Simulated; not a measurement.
Computed with an electronic-structure code, DFT PBE, scalar-relativistic, plane waves, PAW. All cells share a 420 eV cutoff and Γ-centred k meshes spaced at most 0.3 Å⁻¹ (0.19 for metals, 2π included).

These are static lattice energies at zero pressure. Larger cells and other orderings weren't all tried, so the list isn't exhaustive. For metals, differences of a few meV/atom aren't resolved. Spin–orbit coupling is left out. No run is spin-polarised.

3 distinct structures were compared, and 2 of them are shown here.

(1) Which of these relaxed structures of Ca3PbO is the lowest in energy?
A. Space group R-3c (No. 167), trigonal, a = 7.132 Å, c = 23.777 Å. Around Ca lie 1 O at 2.12 Å; Pb is coordinated by 6 Ca at 3.20 Å; O has 3 Ca at 2.12 Å.
B. Space group Pm-3m (No. 221), cubic, a = 4.873 Å. Ca is coordinated by 2 O at 2.44 Å; around Pb lie 12 Ca at 3.45 Å; around O lie 6 Ca at 2.44 Å.

Answers

(1) B. The Pm-3m (No. 221) one; the other lies 287 meV/atom higher.

Time and hardware: 6 of the runs behind this took 10 s to 6.4 min of wall time each (median 63 s), on one thread of Arm Neoverse V1 or Arm Neoverse V2 (where recorded). Some hosts were shared with other jobs. The program was a development build.
